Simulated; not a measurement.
Computed with DFT PBE, scalar-relativistic, plane waves, PAW. Settings: cutoff 420 eV, Γ-centred meshes spaced at most about 0.3 Å⁻¹, and about 0.25 Å⁻¹ or finer for metals (2π included), Gaussian smearing. No spin polarisation.

Each guess is relaxed in cell and atoms at zero pressure, on a coarse mesh first where it starts far from rest and then on a converged one. The steps can't lower the symmetry of the start, but it can rise. Energies are static (0 K, no zero-point motion).

Two unrelaxed guesses for B3Ru2:

Guess 1.

Space group I4/mmm (No. 139). a = 4.136 Å, b = 4.136 Å, c = 6.946 Å, α = 90.00°, β = 90.00°, γ = 90.00°
| atom | site | symmetry | x | y | z |
| --- | --- | --- | --- | --- | --- |
| B | 4e | 4mm | 0.0000 | 0.0000 | 0.2153 |
| B | 2b | 4/mmm | 0.5000 | 0.5000 | 0.0000 |
| Ru | 4c | mmm. | 0.0000 | 0.5000 | 0.0000 |

Guess 2.

Space group Fmmm (No. 69). a = 4.390 Å, b = 6.814 Å, c = 7.629 Å, α = 90.00°, β = 90.00°, γ = 90.00°
```json
{"atom": "B", "site": "8c", "symmetry": "2/m..", "x": "0.0000", "y": "0.7500", "z": "0.2500"}
{"atom": "B", "site": "4b", "symmetry": "mmm", "x": "0.5000", "y": "0.0000", "z": "0.0000"}
{"atom": "Ru", "site": "8e", "symmetry": "..2/m", "x": "0.7500", "y": "0.2500", "z": "0.0000"}
```

Problem. Where do they end, and which end is lower?

Solution. Guess 1 ends lower, by 14 meV/atom. Guess 1: I4/mmm at 11.9 Å³/atom → I4/mmm at 9.6 Å³/atom; Guess 2: Fmmm at 11.4 Å³/atom → Fmmm at 11.1 Å³/atom. Counting B atoms around Ru (those within 1.25 times the shortest such distance or 1.15 times the sum of covalent radii; a plus sign parts nearer from farther groups), the end of guess 1 has Ru 2+4 and the end of guess 2 has Ru 6. The end of guess 1 holds B–B units of three or more atoms (shortest 1.72 Å); in the end of guess 2 the shortest B–B distance is 2.19 Å, near bonding range too. End of guess 1. Conventional cell: a = 4.133 Å, c = 5.593 Å. B on a site of symmetry 4mm has 1 B at 1.72 Å, 1 B at 2.16 Å and 4 Ru at 2.33 Å; B on a site of symmetry 4/mmm is surrounded by 2 B at 1.72 Å and 4 Ru at 2.07 Å; Ru has 2 B at 2.07 Å and 4 B at 2.33 Å. End of guess 2. Conventional cell: a = 5.757 Å, b = 6.105 Å, c = 6.306 Å. B on a site of symmetry 2/m is surrounded by 4 Ru at 2.13 Å and 2 B at 2.19 Å; B on a site of symmetry mmm is surrounded by 4 Ru at 2.10 Å and 4 B at 2.19 Å; Ru has 6 B at 2.10–2.13 Å.

Ends held by symmetry can be saddle points. Neither end is the lowest form computed: that has space group P6_3/mmc (No. 194), is reached from a cell as deposited in COD and lies 0.67 eV/atom below the better end. Even the lowest of the cells shown lies +0.34 eV/atom against the elements. For metals, differences of a few meV/atom aren't resolved. Some types were kept out of the candidates beforehand, so the set may lack a known form.
